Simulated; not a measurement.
**Computed properties of BaZn**

```xyz
2
Lattice="4.0785 0.0000 0.0000 0.0000 4.0785 0.0000 0.0000 0.0000 4.0785" Properties=species:S:1:pos:R:3 pbc="T T T"
Ba    0.0000    0.0000    0.0000
Zn    2.0393    2.0393    2.0393
```

Atom numbers follow the list: Ba1, Zn2.

Structure from Materials Project entry mp-902 (possibly hypothetical), not relaxed further.

No spin–orbit coupling, which matters for the heavy atoms here.

Levels of theory: DFT, r2SCAN, all-electron LAPW, scalar-relativistic; DFT, r2SCAN, PAW with the program's default frozen-core files, scalar-relativistic.

For LAPW: a Γ-centred 10×10×10 k mesh, Fermi–Dirac smearing of 0.03 eV, basis error target 0.25 meV/atom, no spin polarisation. PAW takes a cutoff of 500 eV at this cell (files made with PBE, cores remade for this functional). The runs share mesh, smearing and spin set-up. Values come from LAPW unless marked.

```
Band gap                                                                                                               : none: bands cross the Fermi level, a metal
Density of states at the Fermi level (0.2 eV bin)                                                                      : 1.54 states/eV per cell
Löwdin charges (with 1.21 e of the cell spilling out of the atomic basis, so their sizes and signs hang on that basis) : Ba1 0.90, Zn2 0.31 e
Bader charges (from the PAW run)                                                                                       : Ba1 +1.04, Zn2 -1.04 e
Volume per atom                                                                                                        : 33.92 Å³
Pressure at this cell                                                                                                  : 0.02 GPa
```

Run times: of two timed runs behind this (inputs of 2 atoms), the shorter took 18 s of wall time and the longer 21 s, on one thread (processor not recorded). The program was a development build.
